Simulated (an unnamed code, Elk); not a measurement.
# Band structure of HfB₂

```
CELL_PARAMETERS angstrom
3.14000 0.00000 0.00000
-1.57000 2.71932 0.00000
0.00000 0.00000 3.48000
ATOMIC_POSITIONS crystal
Hf 0.00000 0.00000 0.00000
B 0.33333 0.66667 0.50000
B 0.66667 0.33333 0.50000
```

Atoms are numbered in the order listed.

The cell is COD entry 1510711, as deposited and not checked against the literature; nothing was relaxed.

Spin–orbit coupling is left out, though it moves levels of the heavy atoms by tenths of an eV or more.

Method: DFT, PBE, all-electron APW+lo, Dirac cores, scalar-relativistic bands (Elk 11.2.3 with local patches).

Settings: a Γ-centred 11×11×8 k mesh, Fermi–Dirac smearing of 0.0816 eV, R·Kmax = 8 on the mean sphere radius, lmax = 10, no spin polarisation; the unnamed code's LAPW agrees with Elk's plain run of this crystal in finding no gap (where the two part, Elk's levels and gaps are left out).

Points in fractions of the reciprocal vectors of this cell: Γ (0, 0, 0), M (0.5, 0, 0), K (0.333, 0.333, 0), A (0, 0, 0.5), L (0.5, 0, 0.5), H (0.333, 0.333, 0.5). The path joins them by straight lines in the order Γ–M–K–Γ–A–L–H–A–L; legs that retrace an earlier one aren't tabulated. Energies are in eV from the Fermi level.

Q: Is there a gap?

A: none: bands cross the Fermi level, a metal.

Q: List the levels between -20 and 10 eV at the symmetry points.

A: 
Γ: -13.67, -11.71, -11.69, -11.68 (×4), -11.58, -2.93, -2.83 (×2), -2.66, 4.12 (×2), 4.75 (×2), 5.13 (×2), 5.14, 7.85, 8.75
M: -11.77, -11.71, -11.70, -11.65 (×2), -11.65, -11.62, -9.70, -8.91, -4.06, -3.32, -2.80, 2.25, 2.82, 5.69, 5.84, 6.43, 7.46
K: -11.74 (×2), -11.67 (×3), -11.66, -11.61, -8.18 (×2), -7.67, -2.51 (×2), 1.83 (×2), 3.55, 9.56 (×2)
A: -11.78, -11.70 (×2), -11.69, -11.66 (×2), -11.58, -11.22, -8.29, -1.07 (×2), 0.39 (×2), 1.07 (×2), 2.30, 5.21, 7.39
L: -11.73, -11.69, -11.68 (×2), -11.65, -11.64, -11.62, -10.27, -7.39, -4.90, -4.64, -2.60, 4.14, 4.25, 6.38, 7.34, 7.51, 8.39
H: -11.70 (×2), -11.69 (×3), -11.66, -11.61, -9.03 (×2), -5.43, -3.09 (×2), 4.57, 5.54, 7.07 (×2), 7.49 (×2), 9.60 (×2)

Wall time with 3 atoms in the input: unnamed code, 59 s, on one thread of Arm Neoverse V1. The hosts were shared with other jobs. The unnamed code was a development build.
